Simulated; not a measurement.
Runs of the program on CaF2. It takes space group Pmc2_1 (No. 26, orthorhombic). Conventional cell: a = 3.533 Å, b = 4.167 Å, c = 5.978 Å, α = 90.00°, β = 90.00°, γ = 90.00°. Ca (site symmetry m) is surrounded by 7 F at 2.22 to 2.44 Å. Around F (site symmetry m) lie 4 Ca at 2.42 to 2.44 Å and 2 F at 2.71 Å. F (site symmetry m) has 3 Ca at 2.22 to 2.31 Å as nearest neighbours. The cell comes from a database or a generator and needn't be the stable form of this composition.

```tsv
task	level	cutoff (eV)	basis error allowed	gap on the mesh (eV)	pressure (GPa)	largest force (eV/Å)
single point	PBEsol	293	0.001 eV/atom	6.16	-3.6	0.11
band structure	LDA	271	0.002 eV/atom	5.95	-7.6	(b)
band structure	r2SCAN	270	0.002 eV/atom	(a)	-3.0	0.08
band structure	PBEsol	271	0.002 eV/atom	6.16	-3.6	0.11
```

Alike in all rows: potentials or basis all-electron LAPW, scalar-relativistic; no spin polarisation; cell as given; k mesh 8 × 7 × 5; smearing fermi-dirac 0.05 eV.

Question: Fill in the values left out.

Answer: (a) 6.95; (b) 0.20.

Caveats: an odd mesh through Γ misses points on the zone boundary, where band edges often lie (some runs).

Not every run made on this cell is shown here.

Wall time of the runs with 6 atoms in the input: PBEsol single point, 32 s; LDA band structure, 50 s; r2SCAN band structure, 54 s; PBEsol band structure, 55 s. They ran on 4 threads of Arm Neoverse V2 or Intel Xeon at 2.5 GHz (Skylake/Cascade Lake). This isn't a like-for-like benchmark. The hosts were shared, so the times are rough. The program was a development build.
